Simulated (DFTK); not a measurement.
Wanted: the native input for a DFTK 0.8.2 run.

```yaml
Task: band structure
Functional: PBEsol
Potentials_or_basis: SG15 1.2 (PBE)
Cutoff: 1225 eV
k_mesh: 5 × 5 × 4
Occupations: fermi-dirac, width 0.05 eV
Spin: no spin polarisation
Valence_electrons: O 6, Pb 14
SCF_tolerance_on_the_density: 1e-06
```

The system is PbO (Litharge).

```xyz
4
Lattice="3.9900 0.0000 0.0000 0.0000 3.9900 0.0000 0.0000 0.0000 5.0100" Properties=species:S:1:pos:R:3 pbc="T T T"
Pb    1.9950    0.0000    3.8076
Pb    0.0000    1.9950    1.2024
O     1.9950    1.9950    0.0000
O     0.0000    0.0000    0.0000
```

The input as run:

run.jl

```julia
using DFTK
using PseudoPotentialData
using Unitful, UnitfulAtomic
using LinearAlgebra, Printf
include("save.jl")
disable_threading()

# lattice vectors are the columns
lattice = austrip(1u"Å") * [          3.99            0.0            0.0;
                      0.0           3.99            0.0;
                      0.0            0.0           5.01]
symbols   = [:Pb, :Pb, :O, :O]
positions = [[0.5, 0.0, 0.76],
             [0.0, 0.5, 0.24],
             [0.5, 0.5, 0.0],
             [0.0, 0.0, 0.0]]
pseudopotentials = Dict(:O => "O.upf", :Pb => "Pb.upf")
elements = Dict(s => ElementPsp(s, pseudopotentials; rcut=10.0) for s in unique(symbols))
atoms    = [elements[s] for s in symbols]

build_model(lattice, positions; symmetries=true) =
    model_DFT(lattice, atoms, positions;
              functionals=PBEsol(),
              temperature=austrip(0.05u"eV"),
              smearing=Smearing.FermiDirac(),
              symmetries)
Ecut  = 45.0  # hartree
kgrid = [5, 5, 4]
tol   = 1e-6
to_GPa = ustrip(uconvert(u"GPa", 1u"hartree/bohr^3"))

model = build_model(lattice, positions)
basis = PlaneWaveBasis(model; Ecut, kgrid)
display(basis)
scfres = self_consistent_field(basis;
                               tol,
                               nbandsalg=AdaptiveBands(model; n_bands_converge=25))
display(scfres.energies)
@printf "Fermi level: %.6f eV\n" ustrip(auconvert(u"eV", something(scfres.εF, NaN)))
forces = compute_forces_cart(scfres)
println("Forces (eV/Å)")
for (s, f) in zip(symbols, forces)
    @printf "%-3s %12.6f %12.6f %12.6f\n" s ustrip.(auconvert.(u"eV/Å", f))...
end
stress = compute_stresses_cart(scfres)
println("Stress (GPa)")
display(round.(stress * to_GPa; digits=4))
println("Levels at the first k-point (eV): ", round.(ustrip.(auconvert.(u"eV", scfres.eigenvalues[1][1:scfres.n_bands_converge])); digits=4))
save_scf!(scfres; forces, stress)

points = Dict("G" => [0.0, 0.0, 0.0], "A" => [0.5, 0.5, 0.5], "M" => [0.5, 0.5, 0.0], "R" => [0.0, 0.5, 0.5], "X" => [0.0, 0.5, 0.0], "Z" => [0.0, 0.0, 0.5])
segments = [("G", "X", 5), ("X", "M", 5), ("M", "G", 7), ("G", "Z", 4), ("Z", "R", 5), ("R", "A", 5), ("A", "Z", 7), ("X", "R", 4), ("M", "A", 4)]
kcoords = vcat([[points[a] + t * (points[b] - points[a]) for t in range(0, 1, n)] for (a, b, n) in segments]...)
bands = compute_bands(scfres, ExplicitKpoints(kcoords); n_bands=27, tol=1e-5)
for (k, ε) in zip(bands.basis.kpoints, bands.eigenvalues)
    @printf "%d %8.4f %8.4f %8.4f " k.spin k.coordinate...
    println(join([@sprintf("%9.4f", e) for e in ustrip.(auconvert.(u"eV", ε .- scfres.εF))]))
end
results["band_energies"] = rows(bands.eigenvalues); results["band_kpoints"] = rows(kcoords)
```

Potentials or basis: SG15 1.2 (PBE).

Run with:

```sh
$ julia --threads=1 run.jl  # save.jl only writes the numbers to a file and isn't shown; printed stress counts tension as positive; times include loading and compiling
```

Results of the run:

```json
{
  "Pressure": "-0.5 GPa",
  "Largest force": "0.264 eV/Å",
  "Band gap along the path": "1.03 eV, indirect (least direct gap 2.02 eV)"
}
```

Caveat: the potentials were made for another functional, which shifts forces and pressure; spin-orbit coupling is left out, which moves the levels of the heavy elements.

Wall time 3.8 min on 1 thread of Intel(R) Xeon(R) 6975P-C (Granite Rapids), on a shared host, peak memory 2.8 GiB.
